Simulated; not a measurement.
**NiH: enthalpy against pressure**

NiH, Fm-3m, a = 3.722 Å. The structure is a Materials Project entry; whether it is the stable form wasn't checked. The program: PBE, PAW, 420 eV, Γ-centred 20×20×20 mesh on 2 atoms, Gaussian smearing 0.10 eV; no spin polarisation. Cell and atoms are relaxed at each pressure, and no other structure is tried, so the rows at high pressure may lie past a change of phase. y is the enthalpy over the state at zero pressure; there V0 = 6.445 Å³/atom. The pressures are the targets, met within 0.05 GPa.

| P (GPa) | y (eV/atom) |
| --- | --- |
| -1.0 | -0.0403 |
| 0.0 | 0.0000 |
| 1.0 | 0.0401 |
| 4.0 | 0.1593 |
| 12.0 | 0.4695 |
| 25.0 | 0.9533 |
| 50.0 | ? |
| 90.0 | 3.1273 |

Task: Fit y = c1 P + c2 P² + c3 P³ to the other rows, say what c1 and c2 mean, and predict the missing value.

Result: Least squares on the rows shown. y = 0.040150 P − 8.8734×10⁻⁵ P² + 3.1895×10⁻⁷ P³. Since dH/dP = V, c1 is V0: 0.040150 eV/GPa × 160.2 = 6.432 Å³ against 6.445; c2 = −V0/(2B0) gives B0 = 226 GPa, where a Birch–Murnaghan fit to the volumes of the same runs (not shown) gives 196 GPa: a cubic over this range folds the higher terms into c2. At P = 50.0 the fit asked for gives 1.8255 eV/atom. The run gave 1.8299 eV/atom, so the fit is 0.0044 eV/atom too low, 0.14 % of the span of the series, against an rms of 0.00006 eV/atom on the fitted rows. With a term in P⁴ added, a fit to the same known rows predicts 1.8306 eV/atom, so most of the miss is curvature that the known rows already hold.

Timing: 8 of the runs behind this (inputs of 2 atoms) took 7.1 to 15 s of wall time each (median 14 s), on one thread of Arm Neoverse V1 (where recorded). Of these: PBE cell relaxation, 7.1 s. Launch command of the longest: `dft run input.yaml --threads 1 --pin off --max-ram 1331MiB --backend cpu --events-out ev --progress --plain --runs-dir out`. Some hosts were shared, so the times are rough. The program was a development build.
